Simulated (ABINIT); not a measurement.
The system is HfBe2.

```
CELL_PARAMETERS angstrom
3.77950 0.00000 0.00000
-1.88975 3.27314 0.00000
0.00000 0.00000 3.16996
ATOMIC_POSITIONS crystal
Hf 0.00000 0.00000 0.00000
Be 0.66667 0.33333 0.50000
Be 0.33333 0.66667 0.50000
```

The cell comes from a database or a generator and needn't be the stable form of this composition.

```yaml
Program: ABINIT 10.8.3 (patched build)
Task: relaxation of cell and atoms
Functional: LDA
Potentials_or_basis: PseudoDojo NC SR LDA v0.4.1 standard
Cutoff: 1197 eV
k_mesh: 6 × 6 × 6
Occupations: fermi-dirac, width 0.05 eV
Spin: no spin polarisation
```

At the start: pressure -6.7 GPa; volume 13.07 Å³/atom.

Where does the relaxation end?

Over 8 steps the energy falls by 15.3 meV/atom and the volume is 12.41 Å³/atom (-5.1 %); space group P6/mmm (No. 191, to 0.05 Å).

The path:
| step | energy change (eV) | largest force (eV/Å) | pressure (GPa) | volume (Å³) |
| --- | --- | --- | --- | --- |
| 1 | 0.0000 | 0.0000 | -6.68 | 39.22 |
| 2 | -0.0281 | 0.0000 | -4.22 | 38.42 |
| 3 | -0.0454 | 0.0000 | 0.34 | 37.13 |
| 4 | -0.0456 | 0.0000 | 0.08 | 37.20 |
| 5 | -0.0458 | 0.0000 | -0.12 | 37.26 |
| 6 | -0.0459 | 0.0000 | -0.11 | 37.26 |
| 7 | -0.0459 | 0.0000 | -0.03 | 37.24 |
| 8 | -0.0459 | 0.0000 | 0.00 | 37.23 |

Final structure:
```
Hf Be
1.0
     3.73175    0.00000    0.00000
    -1.86588    3.23179    0.00000
     0.00000    0.00000    3.08695
Hf Be
1 2
Direct
  0.00000 0.00000 0.00000
  0.66667 0.33333 0.50000
  0.33333 0.66667 0.50000
```

Time and hardware: the LDA cell relaxation behind this (3 atoms in its input) took 6 min (wall time) on one thread of Arm Neoverse V1. Command: `abinit run.abi > log 2>&1`. The host was shared with other jobs.
